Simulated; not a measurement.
# Two states of CrAuS₂

```yaml
crystal:
  lattice:
    - [0.00000, 1.99268, 14.18187]
    - [3.45144, 0.00000, 0.00000]
    - [0.00000, -1.99269, 7.09093]
  atoms:
    - { symbol: Au, position: [0.33275, 0.49995, 0.83270] }
    - { symbol: Au, position: [0.83275, 0.99995, 0.83270] }
    - { symbol: Cr, position: [0.33330, 0.00000, 0.33330] }
    - { symbol: Cr, position: [0.83330, 0.50000, 0.33330] }
    - { symbol: S, position: [0.44035, 0.49995, 0.94030] }
    - { symbol: S, position: [0.94035, 0.99995, 0.94030] }
    - { symbol: S, position: [0.22535, 0.49995, 0.72530] }
    - { symbol: S, position: [0.72535, 0.99995, 0.72530] }
```

Single point with r2SCAN. Cutoff 500 eV, PAW datasets, 3×5×6 (shifted by 0.5, 0, 0.5 steps) k mesh, fermi-dirac filling (width 0.1 eV). The cell carries a charge of +2 e on a uniform background.

State A: Cr3 up, Cr4 up (collinear spin). State B: Cr3 up, Cr4 down (collinear spin).

Q: Compare the two self-consistent states.

A: State A is lower by 13.2 meV an atom at zero smearing; in free energy at this smearing B lies +11.1 meV an atom from A.

```
state  free energy (meV/atom)  largest moment in a small sphere (μB)  net moment (μB/cell)  gap on mesh (eV)  pressure (GPa)  largest force (eV/Å)
    A                     0.0                                   2.49                  4.36             metal             n/a                  0.53
    B                    11.1                                   2.42                  0.00             metal             n/a                  0.69
```

Origin: a database entry at a rescaled volume. Caveats: semilocal functionals often miss the gap of such magnets; the k mesh is coarse if the cell is a metal; charged cell with a uniform background.

Timing: of two timed runs behind this (inputs of 8 atoms), the shorter needed 3.2 min of wall time and the longer 3.8 min, on one thread (processor not recorded). The program was a development build.
